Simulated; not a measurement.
# The bulk modulus of ZrO₂ from a series of volumes

Reference cell: a structure deposited in the COD, its atoms then relaxed with PBE in this cell.

```cif
data_ZrO2
_symmetry_space_group_name_H-M 'Pca2_1'
_symmetry_Int_Tables_number 29
_cell_length_a 5.2600
_cell_length_b 5.0680
_cell_length_c 5.0770
_cell_angle_alpha 90.000
_cell_angle_beta 90.000
_cell_angle_gamma 90.000
loop_
_atom_site_label
_atom_site_type_symbol
_atom_site_symmetry_multiplicity
_atom_site_Wyckoff_symbol
_atom_site_fract_x
_atom_site_fract_y
_atom_site_fract_z
Zr Zr 4 a 0.9690 0.7329 0.7535
O5 O 4 a 0.6315 0.9287 0.8894
O9 O 4 a 0.7672 0.4610 0.0011
```

One atom of each set is listed.

Level of theory: DFT, PBE, plane waves and PAW, scalar-relativistic, 420 eV cutoff, Γ-centred 6×6×6 k-points, Fermi–Dirac smearing 0.02 eV.

The cell is scaled uniformly, and the ions relax again at each size.

| V/V₀ | pressure (GPa) | gap on the k-mesh (eV) |
| --- | --- | --- |
| 0.94 | 20.2 | 4.04 |
| 0.96 | 15.0 | 4.01 |
| 0.98 | ? | ? |
| 1.00 | 5.5 | 3.91 |
| 1.02 | 1.5 | 3.88 |
| 1.04 | -2.1 | 3.85 |
| 1.06 | -5.1 | 3.85 |

**Question.** Estimate the row at V/V₀ = 0.98, the equilibrium volume and the bulk modulus.

**Answer.** pressure (GPa): 10.0; gap on the k-mesh (eV): 3.95. Worked: a parabola in ln(V/V₀) through the other 6 rows gives 9.9 GPa there. It crosses zero pressure at V/V₀ = 1.028, the equilibrium volume of this functional, where the bulk modulus is B = −dP/d ln V = 185 GPa. The shape of the cell is held, so in this non-cubic crystal both values are those of uniform scaling, and B is an upper bound to the hydrostatic one. The gap falls as the cell grows, from 4.04 to 3.85 eV, but not in even steps.

PBE gaps are too small, by a third to a half in many semiconductors; their changes with volume are better.

Run times: 7 timed runs behind this (inputs of 12 atoms) needed 14 to 17 s of wall time each (median 15 s), on 4 threads of AMD EPYC 9R45 (Zen 5). Launch command: `dft run input.yaml --threads 4 --pin off --max-ram 8192MiB --backend cpu --events-out ev --progress --plain --runs-dir out`. The hosts were shared with other jobs. The program was a development build.
